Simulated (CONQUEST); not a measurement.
**ZnSe (Stilleite) under changes of volume**

One of the cells (22.757 Å³/atom); the others are scaled copies at fixed shape and fractional positions:

```
Se Zn
1.0
     4.00760    0.00000    0.00000
     0.00000    4.00760    0.00000
     0.00000    0.00000    5.66760
Se Zn
2 2
Direct
  0.00000 0.50000 0.25000
  0.50000 0.00000 0.75000
  0.00000 0.00000 0.00000
  0.50000 0.50000 0.50000
```

```yaml
Program: CONQUEST 1.3
Functional: PBEsol
Potentials_or_basis: PseudoDojo NC PBEsol, DZP, grid of 40 × 40 × 60 points
k_mesh: 7 × 7 × 5
Occupations: fermi-dirac, width 0.05 eV
Spin: no spin polarisation
```

```csv
volume (Å³/atom),energy over the lowest point (meV/atom),pressure (GPa),gap on the mesh (eV)
21.391,27.62,5.6,1.71
21.846,14.25,3.8,1.60
22.301,5.58,2.3,1.49
22.757,0.94,1.0,1.39
23.212,0.00,-0.3,1.30
23.667,?,?,?
24.122,7.76,-2.5,1.13
```

Question: What does the run at 23.667 Å³/atom give?

Answer: Energy over the lowest point 2.40 meV/atom; pressure -1.4 GPa; gap on the mesh 1.21 eV.

Worked out: A Birch-Murnaghan fit of order 3 (a polynomial in V^(-2/3)) to the other rows has its minimum at 23.10 Å³/atom with B0 = V·E''(V) = 61 GPa and B' = 4.6. It gives 2.40 meV/atom at 23.667 Å³/atom, against the run's 2.40, and -dE/dV = -1.4 GPa, against -1.4. A straight line through the other rows of the gap, of slope -4.83 eV per unit of ln V, gives 1.21 eV, against the run's 1.21.

Energies are extrapolated to zero smearing.

Caveats: an odd mesh through Γ misses points on the zone boundary, where band edges often lie; the basis of atomic orbitals isn't converged, which shifts pressures, moduli and gaps; the run breaks the cell's symmetry a little (some runs). Spin-orbit coupling on Se is left out.

Timing: 7 timed runs behind this (PBEsol equation of state) needed 44 to 57 s of wall time each (median 54 s), on one thread of AMD EPYC 7R43 (Zen 3). Launch command: `OMP_NUM_THREADS=1 Conquest`. The hosts were shared with other jobs, which can slow a run.
